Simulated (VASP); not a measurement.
# Si7Ge (P-43m) in VASP: single point with PBE

Aim: the single point of Si7Ge with PBE.

Program: VASP 6.6.1. These are calculated values, not measurements. Logs are shortened: lines on timing, memory, paths and dates and some standing lists are left out, and cuts for length are marked.

## Step 1: The cell of the first run

The structure is cubic, space group P-43m (No. 215). The conventional cell has a = 5.465 Å, b = 5.465 Å, c = 5.465 Å, α = 90.00°, β = 90.00°, γ = 90.00°. Si (site symmetry 3m) has 3 Si at 2.36 Å and 1 Ge at 2.39 Å as nearest neighbours. Si (site symmetry -42m) has 4 Si at 2.36 Å as nearest neighbours. Around Ge (site symmetry -43m) lie 4 Si at 2.39 Å.

The cell comes from a database or a generator and needn't be the stable form of this composition.

## Step 2: Single point, PBE (the relaxed cell repeated 2 times, on the trajectory's mesh)

INCAR

```
SYSTEM = Si7Ge
ALGO     = Normal         ! electronic algorithm
EDIFF    = 1E-6           ! SCF threshold, eV
ENCUT    = 520            ! plane-wave cutoff, eV
GGA      = PE             ! functional
ISIF     = 2              ! what is computed and relaxed
ISMEAR   = 0              ! smearing method
ISYM     = 0            
LASPH    = .True.         ! aspherical terms in the spheres
LCHARG   = .False.        ! write CHGCAR
LREAL    = Auto         
LWAVE    = .False.        ! write WAVECAR
NBANDS   = 56             ! bands
NELM     = 100            ! most SCF steps
PREC     = Accurate       ! precision mode
SIGMA    = 0.1            ! smearing width, eV
```

KPOINTS

```
Automatic mesh
0
Gamma
  2 2 2
  0.5 0.5 0.5
```

POSCAR

```
Si7Ge
1.0
   -5.4653950700      5.4653950700      0.0000000000
    0.0000000000      5.4653950700     -5.4653950700
   -5.4653950700      0.0000000000     -5.4653950700
Si Ge
14 2
Direct
    0.6263076050      0.6263076050      0.1210771850
    0.1263076050      0.1263076050      0.6210771850
    0.0000000000      0.5000000000      0.0000000000
    0.5000000000      0.0000000000      0.5000000000
    0.5000000000      0.0000000000      0.0000000000
    0.0000000000      0.5000000000      0.5000000000
    0.5000000000      0.5000000000      0.0000000000
    0.0000000000      0.0000000000      0.5000000000
    0.6263076050      0.6263076050      0.6263076050
    0.1263076050      0.1263076050      0.1263076050
    0.6263076050      0.1210771850      0.6263076050
    0.1263076050      0.6210771850      0.1263076050
    0.1210771850      0.6263076050      0.6263076050
    0.6210771850      0.1263076050      0.1263076050
    0.5000000000      0.5000000000      0.5000000000
    0.0000000000      0.0000000000      0.0000000000
```

Potentials or basis: VASP PAW PBE potentials, release 64 (Si, Ge_d).

Launch:

```bash
$ cat potpaw_PBE.64/Si/POTCAR potpaw_PBE.64/Ge_d/POTCAR > POTCAR
$ mpirun -np 1 vasp_std > vasp.out
```

OUTCAR:

```text
SYSTEM = Si7Ge
   EDIFF = 1E-6
   ENCUT = 520
   GGA = PE
   ISIF = 2
   ISMEAR = 0
   ISYM = 0
   LASPH = .True.
   LREAL = Auto
   NELM = 100
   PREC = Accurate

 ion  position               nearest neighbor table
   1  0.626  0.626  0.121-   3 2.36   5 2.36   7 2.36  15 2.39
   2  0.126  0.126  0.621-   4 2.36   6 2.36   8 2.36  16 2.39
   3  0.000  0.500  0.000-   1 2.36  10 2.36  12 2.36  13 2.36
   4  0.500  0.000  0.500-   2 2.36   9 2.36  11 2.36  14 2.36
   5  0.500  0.000  0.000-   1 2.36  10 2.36  11 2.36  14 2.36
   6  0.000  0.500  0.500-   2 2.36   9 2.36  12 2.36  13 2.36
[... 8 lines left out ...]
  15  0.500  0.500  0.500-   1 2.39   9 2.39  11 2.39  13 2.39
  16  0.000  0.000  0.000-   2 2.39  10 2.39  12 2.39  14 2.39

IMPORTANT INFORMATION: All symmetrisations will be switched off!
NOSYMM: (Re-)initialisation of all symmetry stuff for point group C_1.

----------------------------------------------------------------------------------------

                                     Primitive cell

  volume of cell :     326.5086

  direct lattice vectors                    reciprocal lattice vectors
    -5.465395070  5.465395070  0.000000000    -0.091484695  0.091484695  0.091484695
     0.000000000  5.465395070 -5.465395070     0.091484695  0.091484695 -0.091484695
    -5.465395070  0.000000000 -5.465395070    -0.091484695 -0.091484695 -0.091484695

  length of vectors
     7.729235832  7.729235832  7.729235832     0.158456140  0.158456140  0.158456140

  position of ions in fractional coordinates (direct lattice)
     0.626307605  0.626307605  0.121077185
     0.126307605  0.126307605  0.621077185
     0.000000000  0.500000000  0.000000000
     0.500000000  0.000000000  0.500000000
     0.500000000  0.000000000  0.000000000
     0.000000000  0.500000000  0.500000000
[... 8 lines left out ...]
     0.500000000  0.500000000  0.500000000
     0.000000000  0.000000000  0.000000000

  ion indices of the primitive-cell ions
   primitive index   ion index
                 1           1
                 2           2
                 3           3
                 4           4
                 5           5
                 6           6
[... 8 lines left out ...]
                15          15
                16          16

----------------------------------------------------------------------------------------

 KPOINTS: Automatic mesh

Automatic generation of k-mesh.
 Grid dimensions read from file:
 generate k-points for:    2    2    2

 Generating k-lattice:

  Cartesian coordinates                     Fractional coordinates (reciprocal lattice)
    -0.045742347  0.045742347  0.045742347     0.500000000  0.000000000  0.000000000
     0.045742347  0.045742347 -0.045742347     0.000000000  0.500000000  0.000000000
    -0.045742347 -0.045742347 -0.045742347     0.000000000  0.000000000  0.500000000

  Length of vectors
     0.079228070  0.079228070  0.079228070

  Shift w.r.t. Gamma in fractional coordinates (k-lattice)
     0.500000000  0.500000000  0.500000000

 Subroutine IBZKPT returns following result:
 ===========================================

 Found     16 irreducible k-points:

 Following reciprocal coordinates:
            Coordinates               Weight
  0.250000  0.250000  0.250000      2.000000
  0.250000  0.000000  0.000000      2.000000
  0.000000  0.000000 -0.250000      2.000000
  0.000000  0.250000  0.000000      2.000000
 -0.250000  0.250000  0.250000      2.000000
  0.250000 -0.250000  0.250000      2.000000
[... 8 lines left out ...]
  0.000000  0.250000  0.500000      2.000000
  0.500000  0.250000  0.000000      2.000000
   k-points           NKPTS =     16   k-points in BZ     NKDIM =     16   number of bands    NBANDS=     56
   number of dos      NEDOS =    301   number of ions     NIONS =     16
   total plane-waves  NPLWV = 216000
   dimension x,y,z NGX =    60 NGY =   60 NGZ =   60
   dimension x,y,z NGXF=   120 NGYF=  120 NGZF=  120
   ions per type =              14   2
   NGX,Y,Z   is equivalent  to a cutoff of  12.91, 12.91, 12.91 a.u.
   NGXF,Y,Z  is equivalent  to a cutoff of  25.81, 25.81, 25.81 a.u.
 SYSTEM =  Si7Ge
   PREC   = accura    normal or accurate (medium, high low for compatibility)
   ISTART =      0    job   : 0-new  1-cont  2-samecut
   ICHARG =      2    charge: 1-file 2-atom 10-const
   ISPIN  =      1    spin polarized calculation?
   LNONCOLLINEAR =      F non collinear calculations
   LSORBIT =      F    spin-orbit coupling
   LASPH  =      T    aspherical Exc in radial PAW
   ENCUT  =  520.0 eV  38.22 Ry    6.18 a.u.  14.37 14.37 14.37*2*pi/ulx,y,z
   NELM   =    100;   NELMIN=  2; NELMDL= -5     # of ELM steps
   EDIFF  = 0.1E-05   stopping-criterion for ELM
   LREAL  =      T    real-space projection
   EDIFFG = 0.1E-04   stopping-criterion for IOM
   NSW    =      0    number of steps for IOM
   IBRION =     -1    ionic relax: 0-MD 1-quasi-New 2-CG
   NFREE  =      0    steps in history (QN), initial steepest desc. (CG)
   ISIF   =      2    stress and relaxation
   ISYM   =      0    0-nonsym 1-usesym 2-fastsym
   POTIM  = 0.5000    time-step for ionic-motion
   TEBEG  =    0.0;   TEEND  =   0.0 temperature during run
   PSTRESS=    0.0 pullay stress
   NELECT =      84.0000    total number of electrons
   NUPDOWN=      -1.0000    fix difference up-down
   EMIN   =  10.00;   EMAX   =-10.00  energy-range for DOS
   EFERMI =   0.00;   METHOD = LEGACY
   ISMEAR =     0;   SIGMA  =   0.10  broadening in eV -4-tet -1-fermi 0-gaus
   EFERMI_NEDOS =   21; number of points for ismear=-14 and -15
   IALGO  =     38    algorithm
   IMIX   =      4    mixing-type and parameters
     AMIX     =   0.40;   BMIX     =  1.00
     AMIX_MAG =   1.60;   BMIX_MAG =  1.00
  volume/ion in A,a.u.               =      20.41       137.71
  Fermi-wavevector in a.u.,A,eV,Ry     =   1.041205  1.967593 14.750191  1.084108
  Thomas-Fermi vector in A             =   2.175816
   LORBIT       =      0    0 simple, 1 ext, 2 COOP (PROOUT), +10 PAW based schemes
   GGA     = PE    functional components
   LHFCALC =     F    Hartree Fock is set to
   AEXX    =    0.0000 exact exchange contribution
   IVDW    =     0    specifies the selected vdW correction
   LEPSILON=     F    determine dielectric tensor
   LRPA    =     F    only Hartree local field effects (RPA)
 non-spin polarized calculation
 Gauss-broadening in eV      SIGMA  =   0.10
  energy-cutoff  :      520.00
  volume of cell :      326.51
 maximum number of plane-waves:      8789
 NGX is ok and might be reduce to    60
   NGX = 29   NGY = 29   NGZ = 29

 number of electron      83.9999975 magnetization

 Free energy of the ion-electron system (eV)
  ---------------------------------------------------
  ext. energy  EPLUGINS =         0.00000000
  ---------------------------------------------------
  free energy    TOTEN  =       -84.81705762 eV

  energy without entropy =      -84.81705762  energy(sigma->0) =      -84.81705762

 E-fermi :   5.8634     XC(G=0):  -9.4710

 val. band max:        5.3857899258   @ k =   0.2500   0.2500   0.2500
 cond. band min:       6.4223762227   @ k =   0.2500   0.2500   0.2500
 fundamental gap:      1.0365862968
 Fermi energy:         5.8634282904

 k-point     1 :       0.2500    0.2500    0.2500
  band No.  band energies     occupation
      1     -18.4653      2.00000
      2     -18.4653      2.00000
      3     -18.4653      2.00000
      4     -18.4652      2.00000
      5     -18.4652      2.00000
      6     -18.4652      2.00000
[... 46 lines left out ...]
     53       8.0941      0.00000
     54       8.6784      0.00000

 k-point     2 :       0.2500    0.0000    0.0000
  band No.  band energies     occupation
      1     -18.4653      2.00000
      2     -18.4653      2.00000
      3     -18.4653      2.00000
      4     -18.4652      2.00000
      5     -18.4652      2.00000
      6     -18.4652      2.00000
[... 46 lines left out ...]
     53       8.0941      0.00000
     54       8.6784      0.00000

 k-point     3 :       0.0000    0.0000   -0.2500
  band No.  band energies     occupation
      1     -18.4653      2.00000
      2     -18.4653      2.00000
      3     -18.4653      2.00000
      4     -18.4652      2.00000
      5     -18.4652      2.00000
      6     -18.4652      2.00000
[... 46 lines left out ...]
     53       8.0941      0.00000
     54       8.6784      0.00000
[... 628 lines left out ...]
 k-point    15 :       0.0000    0.2500    0.5000
  band No.  band energies     occupation
      1     -18.4653      2.00000
      2     -18.4653      2.00000
      3     -18.4653      2.00000
      4     -18.4652      2.00000
      5     -18.4652      2.00000
      6     -18.4652      2.00000
[... 46 lines left out ...]
     53       9.2339      0.00000
     54       9.3020      0.00000

 k-point    16 :       0.5000    0.2500    0.0000
  band No.  band energies     occupation
      1     -18.4653      2.00000
      2     -18.4653      2.00000
      3     -18.4653      2.00000
      4     -18.4652      2.00000
      5     -18.4652      2.00000
      6     -18.4652      2.00000
[... 46 lines left out ...]
     53       9.2339      0.00000
     54       9.3020      0.00000
 [bands above 54 left out]

------------------------ aborting loop because EDIFF is reached ----------------------------------------

  FORCE on cell =-STRESS in cart. coord.  units (eV):
  Direction    XX          YY          ZZ          XY          YZ          ZX
  --------------------------------------------------------------------------------------
  -------------------------------------------------------------------------------------
  Total        3.3403973      3.3403962      3.3404006     -0.0000206     -0.0000155      0.0000190
  in kB       16.3913236     16.3913182     16.3913401     -0.0001011     -0.0000762      0.0000932
  external PRESSURE =      16.3913273 kB  Pullay stress =       0.0000000 kB

 VOLUME and BASIS-vectors are now :
 -----------------------------------------------------------------------------
  energy-cutoff  :      520.00
  volume of cell :      326.51
      direct lattice vectors                 reciprocal lattice vectors
    -5.465395070  5.465395070  0.000000000    -0.091484695  0.091484695  0.091484695
     0.000000000  5.465395070 -5.465395070     0.091484695  0.091484695 -0.091484695
    -5.465395070  0.000000000 -5.465395070    -0.091484695 -0.091484695 -0.091484695

 POSITION                                       TOTAL-FORCE (eV/Angst)
 -----------------------------------------------------------------------------------
     -4.08475      6.84604     -4.08475         0.026556      0.026559      0.026556
     -4.08475      1.38064     -4.08475         0.026559      0.026559      0.026557
      0.00000      2.73270     -2.73270         0.000000      0.000000     -0.000003
     -5.46540      2.73270     -2.73270        -0.000001      0.000003     -0.000002
     -2.73270      2.73270      0.00000        -0.000001      0.000001      0.000001
     -2.73270      2.73270     -5.46540        -0.000001      0.000001     -0.000001
[... 8 lines left out ...]
     -5.46540      5.46540     -5.46540         0.000001     -0.000003      0.000003
      0.00000      0.00000      0.00000         0.000002     -0.000002      0.000003
 -----------------------------------------------------------------------------------
    total drift:                                0.000005     -0.000010      0.000005

  FREE ENERGIE OF THE ION-ELECTRON SYSTEM (eV)
  ---------------------------------------------------
  free  energy   TOTEN  =       -84.8170576206 eV

  energy  without entropy=      -84.8170576206  energy(sigma->0) =      -84.81705762
```

It took 4.6 min on 1 thread of Intel Xeon Platinum 8488C (Sapphire Rapids), shared host; peak memory 0.55 GiB.

Results:

| Property | Result |
| --- | --- |
| Free energy | -84.8171 eV |
| Pressure | 1.6 GPa |
| Largest force | 0.046 eV/Å |
| Band gap on the k mesh | 1.04 eV |

Forces in eV/Å, atoms in the order of the input:
```
Si   0.027  0.027  0.027
Si   0.027  0.027  0.027
Si   0.000  0.000  0.000
Si   0.000  0.000  0.000
Si   0.000  0.000  0.000
Si   0.000  0.000  0.000
Si   0.000  0.000  0.000
Si   0.000  0.000  0.000
Si  -0.027  0.027 -0.027
Si  -0.027  0.027 -0.027
Si  -0.027 -0.027  0.027
Si  -0.027 -0.027  0.027
Si   0.027 -0.027 -0.027
Si   0.027 -0.027 -0.027
Ge   0.000  0.000  0.000
Ge   0.000  0.000  0.000
```
